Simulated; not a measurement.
Input and command of a calculation (plane waves; scalar-relativistic PAW potentials unless the input names others):

```yaml
crystal:
  lattice:
    - [1.498983064, 0.8654382755, 2.2984937063]
    - [-1.498983064, 0.8654382755, 2.2984937063]
    - [0.0, -1.730876551, 2.2984937063]
  atoms:
    - { symbol: Co, position: [0.0, 0.0, 0.0], spin: 2.7 }
    - { symbol: O, position: [0.5, 0.5, 0.5], spin: 0.34 }
basis:
  ecutwfc: 420
kpoints:
  mp_grid: { grid: [24, 24, 24] }
hamiltonian:
  xc: pbe
scf:
  occupations: { method: gaussian, width: 0.15 }
  max_iter: 80
output:
  forces: true
  eigenvalues: true
  stress: true
magnetization:
  spin_polarized: "yes please"
```

```bash
dft run input.yaml --threads 2 --pin off --max-ram 5120MiB --backend cpu --events-out ev --progress --plain --runs-dir out
```

Question: What is wrong with this input?

Answer: The program refuses it, because of a value of the wrong type (magnetization.spin_polarized: true → "yes please"). With the sound run's settings it is accepted.

Abridged log:
```
Error: YAML parse error: error: line 23 column 19: invalid boolean (strict mode expects true/false)
  --> <input>:23:19
   |
21 |   stress: true
22 | magnetization:
23 |   spin_polarized: "yes please"
   |                   ^ invalid boolean (strict mode expects true/false)
```